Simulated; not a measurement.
## What moves the field gradients of Ta₅N₆?

Cell of run 1: a Materials Project structure (computed, not necessarily an observed phase), taken as it stands.

Space group P6_3/mcm (No. 193); a = 5.1913, c = 10.4379 Å, γ = 120.00°.

```
site  Wyckoff  site symmetry       x       y       z
 Ta1       6g            m2m  0.6762  0.0000  0.7500
 Ta7       4d            3.2  0.3333  0.6667  0.5000
   N      12k            ..m  0.3413  0.3413  0.3786
```

One atom of each set is listed.

All runs are DFT with the program (plane waves and PAW, scalar-relativistic unless spin–orbit coupling is named, Γ-centred meshes, Fermi–Dirac smearing where given) in this cell.

Run 1: PBE, gradients read without the response of the cores, atoms as given; 420 eV, 7×7×4 k-points, smearing 0.05 eV.
Run 2: r2SCAN, gradients read without the response of the cores, atoms as given; 500 eV, 7×7×4 k-points, smearing 0.05 eV.
Run 3: PBE with spin–orbit coupling, gradients read without the response of the cores, atoms as given; 420 eV, 7×7×4 k-points, smearing 0.05 eV.

Question: What does each run give, and what moves the gradients most?

Answer: 

```tsv
run	Ta1 V_zz (η)	Ta7 V_zz (η)	N V_zz (η)
1	-9.94 (0.03)	-1.97 (0.00)	0.73 (0.78)
2	-9.30 (0.04)	-2.24 (0.00)	0.79 (0.70)
3	-10.49 (0.07)	-1.74 (0.00)	0.72 (0.79)
```

V_zz in 10²¹ V/m². Against run 1, the gradient tensors on these sites move by at most 0.63 in run 2 (Ta1), 0.56 in run 3 (Ta1). Taken one at a time, the functional (r2SCAN with its higher cutoff) moves the tensors on these sites by up to 0.63 (largest principal value of the change, on Ta1), spin–orbit coupling by 0.56 (Ta1). Without a gap such differences can lie within the error of the k-mesh, so this order isn't firm.

In runs 1, 2, 3 there is no gap above 0.1 eV, so the gradients can move by 10 % or more with the k-mesh.

Cost: 3 timed runs behind this (inputs of 22 atoms) needed 28 s to 6.5 min of wall time each, on one thread of AMD EPYC 9R14 (Zen 4). Launch command: `dft run input.yaml --threads 1 --pin off --max-ram 3072MiB --backend cpu --events-out ev --progress --plain --runs-dir out`. The hosts were shared with other jobs. The program was a development build.
